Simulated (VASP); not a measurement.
Crystal: GeI2.

```
Ge I
1.0
     4.13000    0.00000    0.00000
    -2.06500    3.57668    0.00000
     0.00000    0.00000    6.79000
Ge I
1 2
Direct
  0.00000 0.00000 0.00000
  0.33333 0.66667 0.25000
  0.66667 0.33333 0.75000
```

- Program: VASP 6.6.1
- Task: relaxation of cell and atoms
- Functional: PBE
- Dispersion: D3(BJ)
- Potentials or basis: VASP PAW PBE potentials, release 64 (Ge_d, I)
- Cutoff: 600 eV
- k mesh: 9 × 9 × 4
- Occupations: gaussian, width 0.02 eV
- Spin: no spin polarisation

At the start: pressure 2.4 GPa; volume 33.43 Å³/atom.

Problem. How do energy, volume and symmetry change on relaxing?

Solution. Over 16 steps the energy falls by 18.6 meV/atom and the volume is 35.08 Å³/atom (+4.9 %); space group P-3m1 (No. 164, to 0.05 Å).

The path:
| step | energy change (eV) | largest force (eV/Å) | pressure (GPa) | volume (Å³) |
| --- | --- | --- | --- | --- |
| 1 | 0.0000 | 0.4674 | 2.45 | 100.30 |
| 2 | -0.0526 | 0.0370 | -0.43 | 107.90 |
| 3 | -0.0545 | 0.0368 | -0.03 | 106.64 |
| 4 | -0.0545 | 0.0289 | -0.08 | 106.77 |
| 5 | -0.0547 | 0.0369 | -0.21 | 106.49 |
| 6 | -0.0547 | 0.0598 | 0.16 | 105.65 |
| 7 | -0.0548 | 0.0562 | 0.13 | 105.79 |
| 8 | -0.0548 | 0.0514 | 0.26 | 105.97 |
| 9 | -0.0548 | 0.0441 | 0.02 | 106.23 |
| 10 | -0.0548 | 0.0462 | 0.04 | 106.16 |
| 11 | -0.0548 | 0.0489 | 0.08 | 106.06 |
| 12 | -0.0550 | 0.0443 | 0.06 | 106.02 |
| 13 | -0.0553 | 0.0308 | 0.04 | 105.88 |
| 14 | -0.0557 | 0.0036 | -0.02 | 105.60 |
| 15 | -0.0557 | 0.0061 | -0.05 | 105.51 |
| 16 | -0.0557 | 0.0014 | -0.01 | 105.25 |

Final structure:
```
CELL_PARAMETERS angstrom
4.21380 0.00000 0.00000
-2.10690 3.64926 0.00000
0.00000 0.00000 6.84481
ATOMIC_POSITIONS crystal
Ge 0.00000 0.00000 0.00000
I 0.33333 0.66667 0.25638
I 0.66667 0.33333 0.74362
```

Timing: the PBE+D3(BJ) cell relaxation behind this (3 atoms in its input) took 8.3 min on one MPI rank of Intel Xeon 6975P-C (Granite Rapids). Command: `mpirun -np 1 vasp_std > vasp.out`. The host was shared with other jobs, which can slow a run.
